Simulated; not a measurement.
# MnF2, rutile type: relaxing cell and atoms

Aim: in MnF2, rutile type, a borrowed structure type, volume estimated, relax cell and atoms, then read levels, charges and fields where it ends.

Method: DFT, r2SCAN, with U_eff = 1.67 eV on Mn d, collinear spin, plane waves, PAW.

**What was measured.**

From “SENJU: a new time-of-flight single-crystal neutron diffractometer at J-PARC”, 2016, pmc:4762571, for a bulk crystal of MnF2: lattice constant a 4.874 Å.

How close the calculation comes is told below.

## Step 1: The structure

The structure is tetragonal, space group P4_2/mnm (No. 136). The conventional cell has a = 5.001 Å, b = 5.001 Å, c = 3.287 Å, α = 90.00°, β = 90.00°, γ = 90.00°. Around Mn (site symmetry mmm) lie 6 F at 2.15 Å. F (site symmetry m2m) is surrounded by 3 Mn at 2.15 Å.

Structure file:

```xyz
6
Lattice="5.0008 0.0000 0.0000 0.0000 5.0008 0.0000 0.0000 0.0000 3.2873" Properties=species:S:1:pos:R:3 pbc="T T T"
Mn    0.0000    0.0000    0.0000
Mn    2.5004    2.5004    1.6437
F     1.5203    1.5203    0.0000
F     3.4806    3.4806    0.0000
F     4.0207    0.9802    1.6437
F     0.9802    4.0207    1.6437
```

It starts from an earlier solution of the starting cell (checkpoint.read).

## Step 2: Relaxing

File input.yaml:

```yaml
crystal:
  lattice:
    - [5.00083302, 0.0, 0.0]
    - [0.0, 5.00083302, 0.0]
    - [0.0, 0.0, 3.28730597]
  atoms:
    - { symbol: Mn, position: [0.0, 0.0, 0.0], spin: 5.0 }
    - { symbol: Mn, position: [0.5, 0.5, 0.5], spin: -5.0 }
    - { symbol: F, position: [0.304, 0.304, 0.0] }
    - { symbol: F, position: [0.696, 0.696, 0.0] }
    - { symbol: F, position: [0.804, 0.196, 0.5] }
    - { symbol: F, position: [0.196, 0.804, 0.5] }
kpoints:
  mp_grid: { grid: [5, 5, 7], shift: [0, 0, 0] }
magnetization:
  spin_polarized: true
scf:
  occupations: { method: fermi_dirac, width: 0.041 }
  lower_state_search: "off"
hamiltonian:
  pseudopotentials: { kind: paw }
  xc: r2scan
  hubbard:
    projectors: all-electron-ortho-atomic
    sites: [{ species: Mn, l: d, u_eff: 1.67 }]
basis:
  ecutwfc: 500
  fft_grid_basis: typed
relax:
  max_steps: 60
  cell: { p_target: 0.0 }
  f_tol: 0.03
output:
  forces: true
  stress: true
  eigenvalues: true
  bader: true
  populations: true
  elf: true
  write_potential: true
  volumetric_format: npy
  dos:
    e_range: [-12, 8]
    de: 0.05
    projected: { site_lists: { F: [F], Mn: [Mn] } }
checkpoint:
  read: saved_state
```

Run with:

```
dft run input.yaml --threads 2 --pin off --max-ram 4096MiB --backend cpu --events-out ev --progress --plain --runs-dir out
```

Standard output:

```text
Warning: RAYON_NUM_THREADS=2 ignored (pool sized by the plan → 2); use --threads N
Mn: projections on atomic orbitals take those of the free atom [Ne] 3s2 3p6 3d5 4s2, of charge +0.00 (hamiltonian.pseudopotentials.projection_atoms); the dataset's partial waves leave at most 9.0e-7 of an orbital's norm unspanned inside its sphere
F: projections on atomic orbitals take those of the free atom [He] 2s2 2p5, of charge +0.00 (hamiltonian.pseudopotentials.projection_atoms); the dataset's partial waves leave at most 1.6e-8 of an orbital's norm unspanned inside its sphere
Engine: dft, x86_64-unknown-linux-gnu
Pseudopotentials: kind: paw
Pseudopotential: Mn, paw, valence charge 15, recommended cutoff 500 eV (meta_gga), Mn.paw
Pseudopotential: F, paw, valence charge 7, recommended cutoff 500 eV (meta_gga), F.paw
Functional definition: r2SCAN
  parameter k0 = 0.174
  parameter k1 = 0.065
  parameter a1 = 4.9479
  exchange = r2scan_x(k0 = k0, k1 = k1, a1 = a1)
  correlation = r2scan_c
Crystal: 6 atoms, lattice volume = 82.210 Å³
Basis set: ecut = 500 eV, 2063 PW (Γ), exchange–correlation on 160×160×96 points (64 copies of the dense FFT grid, shifted against one another)
Bands: 41, of which v1, the nominal top of the filled ones, is band 29 counted from 1 (28 counted from 0)
Symmetry: 8 space group operations
Space group: Cmmm (ITA 65), of the structure as read, at distance tolerance 4.3e-5 Å
Magnetic group: BNS 136.498 (UNI 1158), of the structure as read, at distance tolerance 4.3e-5 Å
k-points: 36 of 175
Non-local potential: Mn, projectors of the file, l = 0: 3, l = 1: 2, l = 2: 3, l = 3: 1
Non-local potential: F, projectors of the file, l = 0: 2, l = 1: 2, l = 2: 1
PAW form: soft (Blöchl's): semilocal exchange-correlation on the pseudo side does not see the compensation charge
PAW frozen core: Mn, regenerated for the run's functional (the file was generated under x = pbe(κ = 0.804, μ = 0.2195149727645171), c = pbe(β = 0.06672455060314922))
PAW frozen core: F, regenerated for the run's functional (the file was generated under x = pbe(κ = 0.804, μ = 0.2195149727645171), c = pbe(β = 0.06672455060314922))
PAW one-centre angular grid: Mn, 590 points (default); XC on 160 Gauss nodes
PAW one-centre angular grid: F, 302 points (default); XC on 160 Gauss nodes
Initial density: read from a saved state, or passed on in memory by an earlier SCF of this step, an earlier step, the calling program or the single point that the run made first
Starting moments: Σ|m| = 10 μB on 2 of 6 sites; this step starts from the density that it was given
Initial wavefunctions: pseudopotential atomic-orbital guess
Functional: x = r2scan, c = r2scan; τ floored in thin density (d = 2e-4 eV/Å³)
iter 1 solved again at ethr=9.38e-6 eV; its pass at ethr=3.10e-3 eV (dr2=5.44e-3 eV) is discarded
SCF iter   1: F=-11052.342476 eV  HF=-11052.477795 eV  |F-HF|=1.35e-1  |Δ(HF+E_count)|=         —  Δρ=4.65e-3 (↑4.65e-3 ↓4.63e-3)  dr2=6.03e-3  dr2_τ=3.84e-2  dr2_m=4.53e-4  M=0.000 μB ∫|m|=9.767 μB  β_m=0.30  ethr=9.38e-6  ⟨swp⟩=2.1  Hψ=17179  notcnv=0
preconditioner: auto → Resta (q_TF=auto, 2.574 Å⁻¹)  ε∞=3.7  [insulator: Δε(μ)=3.511 eV  Ē_g=16.026 eV  σ=0.041 eV  W_gap=1.00  n_scr=22 (ndim 8)  ℏωp=26.5 eV  f_vac=0.185  D(μ)=0.00/eV (n_scr^D=0)  ε∞_Penn≈3.7]
spin=Collinear: Resta preconditioning applied to the charge; magnetization (m = ρ↑ − ρ↓) channel mixes plain (no charge-response kernel on spin).
SCF iter   2: F=-11052.353245 eV  HF=-11052.335776 eV  |F-HF|=1.75e-2  |Δ(HF+E_count)|=   1.42e-1  Δρ=3.22e-3 (↑3.22e-3 ↓3.20e-3)  dr2=2.46e-3  dr2_τ=1.85e-3  dr2_m=1.89e-4  M=0.000 μB ∫|m|=9.773 μB  β_m=1.00  ethr=9.38e-6  ⟨swp⟩=3.0  Hψ=6597  notcnv=0  κ⁻¹=1.0e0(r=1)
SCF iter   3: F=-11052.353891 eV  HF=-11052.345738 eV  |F-HF|=8.15e-3  |Δ(HF+E_count)|=   9.96e-3  Δρ=2.40e-3 (↑2.40e-3 ↓2.40e-3)  dr2=1.22e-3  dr2_τ=9.77e-4  dr2_m=6.40e-5  M=0.000 μB ∫|m|=9.772 μB  β_m=1.00  ethr=4.24e-6  ⟨swp⟩=2.2  Hψ=5281  notcnv=0  κ⁻¹=3.3e-2(r=2)
SCF iter   4: F=-11052.354374 eV  HF=-11052.354416 eV  |F-HF|=4.20e-5  |Δ(HF+E_count)|=   8.68e-3  Δρ=3.05e-4 (↑3.05e-4 ↓3.04e-4)  dr2=1.32e-4  dr2_τ=6.65e-6  dr2_m=1.03e-6  M=0.000 μB ∫|m|=9.771 μB  β_m=1.00  ethr=2.11e-6  ⟨swp⟩=2.0  Hψ=6192  notcnv=0  κ⁻¹=5.0e-4(r=3)
SCF iter   5: F=-11052.354448 eV  HF=-11052.354446 eV  |F-HF|=1.83e-6  |Δ(HF+E_count)|=   3.07e-5  Δρ=5.98e-5 (↑5.96e-5 ↓5.98e-5)  dr2=4.29e-6  dr2_τ=5.35e-7  dr2_m=1.48e-7  M=0.000 μB ∫|m|=9.771 μB  β_m=1.00  ethr=2.28e-7  ⟨swp⟩=2.0  Hψ=4743  notcnv=0  κ⁻¹=8.9e-5(r=4)
SCF iter   6: F=-11052.354445 eV  HF=-11052.354446 eV  |F-HF|=1.93e-6  |Δ(HF+E_count)|=   1.52e-8  Δρ=5.21e-5 (↑5.17e-5 ↓5.21e-5)  dr2=5.31e-6  dr2_τ=1.31e-7  dr2_m=2.88e-8  M=0.000 μB ∫|m|=9.771 μB  β_m=0.30  ethr=7.39e-9  ⟨swp⟩=2.0  Hψ=4464  notcnv=0
Mixer restart at iter 6: flushing history
spin-set hold released at iteration 6 (settled: charge residual and site-moment steps within their bounds): the magnetisation degrees of freedom join the quasi-Newton model from the next iteration; the mixer history was flushed
SCF iter   7: F=-11052.354447 eV  HF=-11052.354446 eV  |F-HF|=3.76e-7  |Δ(HF+E_count)|=   2.90e-7  Δρ=2.43e-5 (↑2.39e-5 ↓2.43e-5)  dr2=1.42e-6  dr2_τ=5.51e-8  dr2_m=1.03e-8  M=0.000 μB ∫|m|=9.771 μB  β_m=0.30  ethr=7.39e-9  ⟨swp⟩=2.4  Hψ=4489  notcnv=0  κ⁻¹=1.0e0(r=1)
SCF iter   8: F=-11052.354447 eV  HF=-11052.354447 eV  |F-HF|=2.99e-7  |Δ(HF+E_count)|=   4.39e-7  Δρ=1.05e-5 (↑1.05e-5 ↓1.05e-5)  dr2=4.11e-7  dr2_τ=9.65e-9  dr2_m=4.02e-9  M=0.000 μB ∫|m|=9.771 μB  β_m=0.30  ethr=2.44e-9  ⟨swp⟩=2.7  Hψ=4472  notcnv=0  κ⁻¹=2.6e-2(r=2)
SCF iter   9: F=-11052.354447 eV  HF=-11052.354447 eV  |F-HF|=5.70e-8  |Δ(HF+E_count)|=   2.80e-7  Δρ=5.23e-6 (↑5.23e-6 ↓5.16e-6)  dr2=1.33e-7  dr2_τ=1.62e-9  dr2_m=8.64e-10  M=0.000 μB ∫|m|=9.771 μB  β_m=0.30  ethr=7.09e-10  ⟨swp⟩=2.0  Hψ=4604  notcnv=0  κ⁻¹=1.2e-2(r=3)
SCF iter  10: F=-11052.354447 eV  HF=-11052.354447 eV  |F-HF|=2.33e-8  |Δ(HF+E_count)|=   4.68e-8  Δρ=2.62e-6 (↑2.62e-6 ↓2.61e-6)  dr2=5.85e-9  dr2_τ=9.04e-10  dr2_m=4.01e-10  M=0.000 μB ∫|m|=9.771 μB  ethr=1.72e-10  ⟨swp⟩=8.1  Hψ=16456  notcnv=0
SCF 1 converged in 10 iterations: F = -11052.354447 eV  dr2 = 5.85e-9
relax step   1: F+E_penalty+E_count = -11052.35444699 eV  Δ(F+E_penalty+E_count) = +0.000e0 eV  max|allowed force component| = 1.798e-2 eV/Å  Δτ_max = 0.0000 Å  P = -3.324 GPa  Ω = 82.210 Å³  (10 SCF iters, dr2 threshold 1.00e-7 eV, accepted)
Crystal: 6 atoms, lattice volume = 80.225 Å³
Basis set: ecut = 500 eV, 1973 PW (Γ), exchange–correlation on 160×160×96 points (64 copies of the dense FFT grid, shifted against one another)
Initial density: handed on by an earlier stage of this run
Initial wavefunctions: those handed on with the density
iter 1 solved again at ethr=3.15e-5 eV; its pass at ethr=3.10e-3 eV (dr2=1.83e-2 eV) is discarded
SCF iter   1: F=-11052.381321 eV  HF=-11052.375893 eV  |F-HF|=5.43e-3  |Δ(HF+E_count)|=         —  Δρ=2.31e-3 (↑2.31e-3 ↓2.31e-3)  dr2=1.82e-2  dr2_τ=1.33e-2  dr2_m=3.53e-4  M=0.000 μB ∫|m|=9.757 μB  β_m=0.30  ethr=3.15e-5  ⟨swp⟩=2.0  Hψ=16182  notcnv=0
preconditioner: auto → Resta (q_TF=auto, 2.585 Å⁻¹)  ε∞=3.7  [insulator: Δε(μ)=3.757 eV  Ē_g=16.228 eV  σ=0.041 eV  W_gap=1.00  n_scr=22 (ndim 8)  ℏωp=26.9 eV  f_vac=0.170  D(μ)=0.00/eV (n_scr^D=0)  ε∞_Penn≈3.7]
spin=Collinear: Resta preconditioning applied to the charge; magnetization (m = ρ↑ − ρ↓) channel mixes plain (no charge-response kernel on spin).
SCF iter   2: F=-11052.389105 eV  HF=-11052.393437 eV  |F-HF|=4.33e-3  |Δ(HF+E_count)|=   1.75e-2  Δρ=1.34e-3 (↑1.34e-3 ↓1.34e-3)  dr2=6.60e-3  dr2_τ=7.78e-5  dr2_m=1.40e-4  M=0.000 μB ∫|m|=9.757 μB  β_m=0.30  ethr=3.15e-5  ⟨swp⟩=2.1  Hψ=5528  notcnv=0  κ⁻¹=1.0e0(r=1)
SCF iter   3: F=-11052.391333 eV  HF=-11052.392012 eV  |F-HF|=6.80e-4  |Δ(HF+E_count)|=   1.42e-3  Δρ=8.24e-4 (↑8.24e-4 ↓8.24e-4)  dr2=1.87e-3  dr2_τ=2.63e-5  dr2_m=9.62e-5  M=0.000 μB ∫|m|=9.758 μB  β_m=0.30  ethr=1.14e-5  ⟨swp⟩=2.0  Hψ=4410  notcnv=0  κ⁻¹=9.7e-2(r=2)
SCF iter   4: F=-11052.391687 eV  HF=-11052.391728 eV  |F-HF|=4.11e-5  |Δ(HF+E_count)|=   2.84e-4  Δρ=5.55e-4 (↑5.55e-4 ↓5.55e-4)  dr2=5.32e-4  dr2_τ=1.25e-5  dr2_m=5.78e-5  M=0.000 μB ∫|m|=9.758 μB  β_m=0.30  ethr=3.22e-6  ⟨swp⟩=2.0  Hψ=3600  notcnv=0  κ⁻¹=5.6e-3(r=3)
SCF iter   5: F=-11052.391777 eV  HF=-11052.391759 eV  |F-HF|=1.75e-5  |Δ(HF+E_count)|=   3.07e-5  Δρ=1.64e-4 (↑1.64e-4 ↓1.64e-4)  dr2=4.88e-5  dr2_τ=1.70e-6  dr2_m=1.69e-6  M=0.000 μB ∫|m|=9.759 μB  β_m=0.30  ethr=9.18e-7  ⟨swp⟩=2.1  Hψ=4654  notcnv=0  κ⁻¹=3.0e-4(r=4)
SCF iter   6: F=-11052.391781 eV  HF=-11052.391776 eV  |F-HF|=4.92e-6  |Δ(HF+E_count)|=   1.66e-5  Δρ=7.42e-5 (↑7.42e-5 ↓7.42e-5)  dr2=1.26e-5  dr2_τ=5.12e-7  dr2_m=2.41e-7  M=0.000 μB ∫|m|=9.759 μB  β_m=0.30  ethr=8.41e-8  ⟨swp⟩=1.9  Hψ=4750  notcnv=0  κ⁻¹=1.6e-4(r=5)
SCF iter   7: F=-11052.391781 eV  HF=-11052.391780 eV  |F-HF|=1.22e-6  |Δ(HF+E_count)|=   4.16e-6  Δρ=3.94e-5 (↑3.94e-5 ↓3.94e-5)  dr2=2.69e-6  dr2_τ=8.85e-8  dr2_m=3.28e-7  M=0.000 μB ∫|m|=9.759 μB  β_m=0.30  ethr=2.17e-8  ⟨swp⟩=1.0  Hψ=2952  notcnv=0  κ⁻¹=2.8e-5(r=6)
SCF iter   8: F=-11052.391782 eV  HF=-11052.391781 eV  |F-HF|=3.72e-7  |Δ(HF+E_count)|=   1.36e-6  Δρ=1.28e-5 (↑1.28e-5 ↓1.28e-5)  dr2=1.93e-7  dr2_τ=8.58e-9  dr2_m=2.71e-8  M=0.000 μB ∫|m|=9.759 μB  β_m=0.30  ethr=1.03e-9  ⟨swp⟩=7.9  Hψ=18796  notcnv=0  κ⁻¹=2.5e-6(r=7)
SCF iter   9: F=-11052.391782 eV  HF=-11052.391782 eV  |F-HF|=5.70e-8  |Δ(HF+E_count)|=   3.38e-7  Δρ=7.32e-6 (↑7.32e-6 ↓7.32e-6)  dr2=7.56e-8  dr2_τ=4.54e-9  dr2_m=3.84e-9  M=0.000 μB ∫|m|=9.759 μB  ethr=3.32e-10  ⟨swp⟩=7.9  Hψ=16586  notcnv=0
SCF 2 converged in 9 iterations: F = -11052.391782 eV  dr2 = 7.56e-8
relax step   2: F+E_penalty+E_count = -11052.39178157 eV  Δ(F+E_penalty+E_count) = -3.733e-2 eV  max|allowed force component| = 3.412e-2 eV/Å  Δτ_max = 0.0088 Å  P = -1.332 GPa  Ω = 80.225 Å³  energy of the carried Pulay correction = +2.116e-3 eV  (9 SCF iters, dr2 threshold 6.00e-7 eV, accepted)
Crystal: 6 atoms, lattice volume = 78.797 Å³
Basis set: ecut = 500 eV, 1949 PW (Γ), exchange–correlation on 160×160×96 points (64 copies of the dense FFT grid, shifted against one another)
iter 1 solved again at ethr=1.65e-5 eV; its pass at ethr=3.10e-3 eV (dr2=9.59e-3 eV) is discarded
SCF iter   1: F=-11052.395535 eV  HF=-11052.389146 eV  |F-HF|=6.39e-3  |Δ(HF+E_count)|=         —  Δρ=1.61e-3 (↑1.61e-3 ↓1.61e-3)  dr2=9.51e-3  dr2_τ=4.90e-3  dr2_m=1.51e-4  M=0.000 μB ∫|m|=9.747 μB  β_m=0.30  ethr=1.65e-5  ⟨swp⟩=2.0  Hψ=14411  notcnv=0
preconditioner: auto → Resta (q_TF=auto, 2.592 Å⁻¹)  ε∞=3.7  [insulator: Δε(μ)=3.739 eV  Ē_g=16.357 eV  σ=0.041 eV  W_gap=1.00  n_scr=22 (ndim 8)  ℏωp=27.1 eV  f_vac=0.166  D(μ)=0.00/eV (n_scr^D=0)  ε∞_Penn≈3.7]
spin=Collinear: Resta preconditioning applied to the charge; magnetization (m = ρ↑ − ρ↓) channel mixes plain (no charge-response kernel on spin).
SCF iter   2: F=-11052.399654 eV  HF=-11052.401962 eV  |F-HF|=2.31e-3  |Δ(HF+E_count)|=   1.28e-2  Δρ=9.07e-4 (↑9.07e-4 ↓9.07e-4)  dr2=3.38e-3  dr2_τ=3.24e-5  dr2_m=6.50e-5  M=0.000 μB ∫|m|=9.746 μB  β_m=0.30  ethr=1.64e-5  ⟨swp⟩=2.0  Hψ=5486  notcnv=0  κ⁻¹=1.0e0(r=1)
SCF iter   3: F=-11052.400822 eV  HF=-11052.401211 eV  |F-HF|=3.89e-4  |Δ(HF+E_count)|=   7.50e-4  Δρ=5.64e-4 (↑5.64e-4 ↓5.64e-4)  dr2=9.59e-4  dr2_τ=1.17e-5  dr2_m=4.88e-5  M=0.000 μB ∫|m|=9.746 μB  β_m=0.30  ethr=5.82e-6  ⟨swp⟩=2.0  Hψ=4106  notcnv=0  κ⁻¹=1.1e-1(r=2)
SCF iter   4: F=-11052.401014 eV  HF=-11052.401038 eV  |F-HF|=2.46e-5  |Δ(HF+E_count)|=   1.73e-4  Δρ=3.94e-4 (↑3.94e-4 ↓3.94e-4)  dr2=2.67e-4  dr2_τ=6.17e-6  dr2_m=3.02e-5  M=0.000 μB ∫|m|=9.747 μB  β_m=0.30  ethr=1.65e-6  ⟨swp⟩=2.0  Hψ=3600  notcnv=0  κ⁻¹=6.7e-3(r=3)
SCF iter   5: F=-11052.401043 eV  HF=-11052.401034 eV  |F-HF|=9.02e-6  |Δ(HF+E_count)|=   3.89e-6  Δρ=1.17e-4 (↑1.17e-4 ↓1.17e-4)  dr2=2.34e-5  dr2_τ=8.55e-7  dr2_m=9.40e-7  M=0.000 μB ∫|m|=9.747 μB  β_m=0.30  ethr=4.61e-7  ⟨swp⟩=2.4  Hψ=4862  notcnv=0  κ⁻¹=3.3e-4(r=4)
SCF iter   6: F=-11052.401045 eV  HF=-11052.401043 eV  |F-HF|=2.30e-6  |Δ(HF+E_count)|=   8.68e-6  Δρ=5.07e-5 (↑5.07e-5 ↓5.07e-5)  dr2=5.60e-6  dr2_τ=2.35e-7  dr2_m=1.82e-7  M=0.000 μB ∫|m|=9.747 μB  β_m=0.30  ethr=4.03e-8  ⟨swp⟩=2.1  Hψ=4678  notcnv=0  κ⁻¹=1.6e-4(r=5)
SCF iter   7: F=-11052.401046 eV  HF=-11052.401045 eV  |F-HF|=5.58e-7  |Δ(HF+E_count)|=   1.90e-6  Δρ=2.79e-5 (↑2.79e-5 ↓2.79e-5)  dr2=1.27e-6  dr2_τ=4.35e-8  dr2_m=1.81e-7  M=0.000 μB ∫|m|=9.747 μB  β_m=0.30  ethr=9.66e-9  ⟨swp⟩=1.0  Hψ=2952  notcnv=0  κ⁻¹=3.3e-5(r=6)
SCF iter   8: F=-11052.401046 eV  HF=-11052.401046 eV  |F-HF|=1.58e-7  |Δ(HF+E_count)|=   6.46e-7  Δρ=8.41e-6 (↑8.41e-6 ↓8.41e-6)  dr2=8.27e-8  dr2_τ=4.09e-9  dr2_m=1.05e-8  M=0.000 μB ∫|m|=9.747 μB  ethr=1.03e-9  ⟨swp⟩=9.3  Hψ=19742  notcnv=0
SCF 3 converged in 8 iterations: F = -11052.401046 eV  dr2 = 8.27e-8
relax step   3: F+E_penalty+E_count = -11052.40104587 eV  Δ(F+E_penalty+E_count) = -9.264e-3 eV  max|allowed force component| = 2.478e-2 eV/Å  Δτ_max = 0.0025 Å  P = +0.190 GPa  Ω = 78.797 Å³  energy of the carried Pulay correction = +3.696e-3 eV  (8 SCF iters, dr2 threshold 6.00e-7 eV, accepted)
Crystal: 6 atoms, lattice volume = 78.870 Å³
iter 1 solved again at ethr=9.89e-8 eV; its pass at ethr=3.10e-3 eV (dr2=5.73e-5 eV) is discarded
SCF iter   1: F=-11052.401301 eV  HF=-11052.401024 eV  |F-HF|=2.77e-4  |Δ(HF+E_count)|=         —  Δρ=2.18e-4 (↑2.18e-4 ↓2.18e-4)  dr2=6.62e-5  dr2_τ=2.68e-4  dr2_m=4.48e-6  M=0.000 μB ∫|m|=9.747 μB  β_m=0.30  ethr=9.89e-8  ⟨swp⟩=3.0  Hψ=13358  notcnv=0
preconditioner: auto → Resta (q_TF=auto, 2.592 Å⁻¹)  ε∞=3.7  [insulator: Δε(μ)=3.643 eV  Ē_g=16.354 eV  σ=0.041 eV  W_gap=1.00  n_scr=22 (ndim 8)  ℏωp=27.1 eV  f_vac=0.171  D(μ)=0.00/eV (n_scr^D=0)  ε∞_Penn≈3.7]
```

(Continued in part 2 of 2.)

The run behind this (6 atoms in its input) needed 3.2 min on 2 threads of AMD EPYC 7R43 (Zen 3), with a peak memory of 0.83 GiB. The host was shared with other jobs. The program was a development build.
